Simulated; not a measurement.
# Cu3Sn: the effect of functional

The system is Cu3Sn.

```
Sn Cu
1.0
     0.00000    3.08303    3.08303
     3.08303    0.00000    3.08303
     3.08303    3.08303    0.00000
Sn Cu
1 3
Direct
  0.00000 0.00000 0.00000
  0.25000 0.25000 0.25000
  0.75000 0.75000 0.75000
  0.50000 0.50000 0.50000
```

The cell comes from a database or a generator and needn't be the stable form of this composition.

Alike in all runs:

```yaml
Program: an electronic-structure code
Task: band structure
Potentials_or_basis: all-electron LAPW, scalar-relativistic
Cutoff: 256 eV (chosen from the basis error)
Basis_error_allowed: 0.002 eV/atom
k_mesh: 8 × 8 × 8
Occupations: fermi-dirac, width 0.05 eV
Spin: no spin polarisation
```

```csv
functional,pressure (GPa)
PBEsol,?
LDA,-10.2
r2SCAN,-4.5
```

**Question.** What does the run with functional PBEsol give?

**Answer.** Pressure -6.1 GPa.

Time and hardware: 3 timed runs behind this (inputs of 4 atoms) took 21 to 26 s of wall time each, on 2 threads of Arm Neoverse V1. The hosts were shared, so the times are rough. The program was a development build.
